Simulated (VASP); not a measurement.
Sn4Pd:

```xyz
10
Lattice="3.2119 -5.7369 0.0000 3.2119 5.7369 0.0000 0.0000 0.0000 6.3855" Properties=species:S:1:pos:R:3 pbc="T T T"
Sn    5.3401   -1.4489    5.3007
Sn    1.0837    1.4489    5.3007
Sn    5.3401    1.4489    1.0849
Sn    1.0837   -1.4489    1.0849
Sn    4.2955    1.4489    4.2776
Sn    2.1282   -1.4489    4.2776
Sn    4.2955   -1.4489    2.1079
Sn    2.1282    1.4489    2.1079
Pd    3.2119    0.0000    0.0000
Pd    0.0000    0.0000    3.1928
```

Program: VASP 6.6.1. Alike in all runs: task band structure; no spin polarisation; cell as given; k mesh 8 × 8 × 6; cutoff (eV) 520; smearing methfessel-paxton 0.1 eV.

Q: Order these runs on this cell by their pressure, lowest first.
A. level PBE; potentials or basis VASP PAW PBE potentials, release 64 (Sn_d, Pd)
B. level LDA; potentials or basis VASP PAW LDA potentials, release 64 (Sn_d, Pd)
C. level r2SCAN; potentials or basis VASP PAW PBE potentials, release 64 (Sn_d, Pd)

A: B (-2.0 GPa), C (1.9 GPa), A (3.9 GPa).

Caveats: the PAW data sets were made with another functional, which shifts forces and pressure a little (some runs).

Wall time of the runs with 10 atoms in the input: LDA band structure, 16 min; PBE band structure, 17 min; r2SCAN band structure, 50 min. They ran on 4 MPI ranks of Intel Xeon 6975P-C (Granite Rapids). The times give a sense of scale, and aren't a controlled comparison. The hosts were shared with other jobs, which can slow a run.
